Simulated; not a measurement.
Crystal: HfS2.

```
Hf S
1.0
     3.63966    0.00000    0.00000
    -1.81983    3.15204    0.00000
     0.00000    0.00000    6.05556
Hf S
1 2
Direct
  0.00000 0.00000 0.00000
  0.33333 0.66667 0.23605
  0.66667 0.33333 0.76395
```

The cell is a database's computed one.

Base run:

```yaml
Program: an electronic-structure code
Functional: LDA
Potentials_or_basis: built-in PAW
Cutoff: "420 eV (not typed: the program's choice for these potentials)"
k_mesh: 8 × 8 × 5
Occupations: fermi-dirac, width 0.05 eV
Spin: no spin polarisation
Hubbard_terms: Hf d U = 3 eV
```

Its results: band gap on the k mesh 1.47 eV, indirect (least direct gap 2.17 eV); pressure -1.0 GPa; largest force 0.019 eV/Å.

**Question.** The run is repeated on the same cell with these changes: functional from LDA to PBEsol; hubbard terms from Hf d U = 3 eV to none; hubbard projectors from ortho-atomic (the default) to none. What comes out?

**Answer.** Band gap on the k mesh 1.11 eV, indirect (least direct gap 1.83 eV); pressure -1.5 GPa; largest force 0.014 eV/Å.

Several settings changed at once, so the effect can't be laid on one alone.

Caveats: spin-orbit coupling is left out, which moves the levels of the heavy elements; the PAW data sets come from PBE, with cores solved anew for the run's functional, which leaves a small shift of forces and pressure; this functional lacks dispersion, which binds the layers, so the pressure and a relaxed spacing across them are unreliable (some runs).

Wall-clock times with 3 atoms in the input: PBEsol band structure, 4.2 s; LDA+U band structure, 6.5 s. They ran on 2 threads of Arm Neoverse V2. Launch command: `dft run input.yaml --threads 2 --pin off --max-ram 5120MiB --backend cpu --events-out ev --progress --plain --runs-dir out`. The times give a sense of scale, and aren't a controlled comparison. The hosts were shared, and the program was a development build.
